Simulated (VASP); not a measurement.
CaHBr:

```
CELL_PARAMETERS angstrom
3.85800 0.00000 0.00000
0.00000 3.85800 0.00000
0.00000 0.00000 7.91100
ATOMIC_POSITIONS crystal
Br 0.50000 0.00000 0.33000
Br 0.00000 0.50000 0.67000
Ca 0.50000 0.00000 0.86000
Ca 0.00000 0.50000 0.14000
H 0.50000 0.50000 0.00000
H 0.00000 0.00000 0.00000
```

```yaml
Program: VASP 6.6.1
Task: single point
Functional: PBE
Potentials_or_basis: VASP PAW PBE potentials, release 64 (Br, Ca_sv, H)
Cutoff: 520 eV
k_mesh: 7 × 7 × 4
Occupations: fermi-dirac, width 0.05 eV
Spin: no spin polarisation
```

On this cell: pressure 1.5 GPa; largest force 1.154 eV/Å; band gap on the k mesh 3.80 eV, indirect (least direct gap 4.08 eV).

The same run follows on a disturbed copy (atoms moved at random, drawn with an rms of 0.05 Å):

```
Br Ca H
1.0
     3.85800    0.00000    0.00000
     0.00000    3.85800    0.00000
     0.00000    0.00000    7.91100
Br Ca H
2 2 2
Direct
  0.49483 0.00011 0.33509
  0.00419 0.50456 0.66791
  0.49510 0.00638 0.86475
  0.99541 0.50970 0.14130
  0.50189 0.49865 0.00439
  0.98514 0.99797 0.99748
```

Problem. What does the disturbed cell give?

Solution. The energy moves by +13.8 meV/atom; pressure 1.4 GPa; largest force 1.390 eV/Å; band gap on the k mesh 3.72 eV, indirect (least direct gap 4.00 eV).

Forces on the atoms (eV/Å):
```
Br   0.003  0.029 -0.681
Br  -0.039 -0.009  0.691
Ca  -0.079 -0.085 -1.386
Ca   0.044 -0.166  1.266
H   -0.105  0.101 -0.039
H    0.175  0.130  0.148
```

Stress tensor (GPa, compression positive):
```
 1.67  0.00  0.20
 0.00  1.42 -0.05
 0.20 -0.05  1.21
```

Caveats: an odd mesh through Γ misses points on the zone boundary, where band edges often lie; forces of over 1 eV/Å show positions far from the minimum, so gaps and moduli don't describe the material at rest (some runs).

Of two timed runs behind this (PBE single point; inputs of 6 atoms), the shorter needed 71 s of wall time and the longer 3.6 min, on one MPI rank of Intel Xeon 6975P-C (Granite Rapids). Launch command: `mpirun -np 1 vasp_std > vasp.out`. The hosts were shared with other jobs.
